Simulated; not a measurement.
Crystal: RbBr.

```
Rb Br
1.0
     4.12608    0.00000    0.00000
     0.00000    4.12608    0.00000
     0.00000    0.00000    4.12608
Rb Br
1 1
Direct
  0.00000 0.00000 0.00000
  0.50000 0.50000 0.50000
```

The cell comes from a database or a generator and needn't be the stable form of this composition.

* Program: an electronic-structure code
* Task: relaxation of cell and atoms
* Functional: RPBE
* Potentials or basis: all-electron LAPW, scalar-relativistic
* Basis error allowed: 0.001 eV/atom
* k mesh: 7 × 7 × 7
* Occupations: fermi-dirac, width 0.05 eV
* Spin: no spin polarisation

At the start: volume 35.12 Å³/atom.

Task: How do energy, volume and symmetry change on relaxing?

Result: Over 5 steps the energy falls by 40.7 meV/atom and the volume is 41.22 Å³/atom (+17.4 %); space group Pm-3m (No. 221, to 0.05 Å).

Step by step:
```tsv
step	energy change (eV)	largest force (eV/Å)	volume (Å³)
1	0.0000	0.0000	70.24
2	-0.0513	0.0000	74.70
3	-0.0798	0.0000	80.74
4	-0.0815	0.0000	82.44
5	-0.0815	0.0000	82.44
```

Final structure:
```
Rb Br
1.0
     4.35217    0.00000    0.00000
     0.00000    4.35217    0.00000
     0.00000    0.00000    4.35217
Rb Br
1 1
Direct
  0.00000 0.00000 0.00000
  0.50000 0.50000 0.50000
```

Caveat: the volume moved by over 15 %.

The RPBE cell relaxation behind this (2 atoms in its input) took 13 s (wall time) on one thread of Arm Neoverse V2, with a peak memory of 0.25 GiB. Command: `dft run input.yaml --threads 1 --pin off --max-ram 3072MiB --backend cpu --events-out ev --progress --plain --runs-dir out`. The host was shared, and the program was a development build.
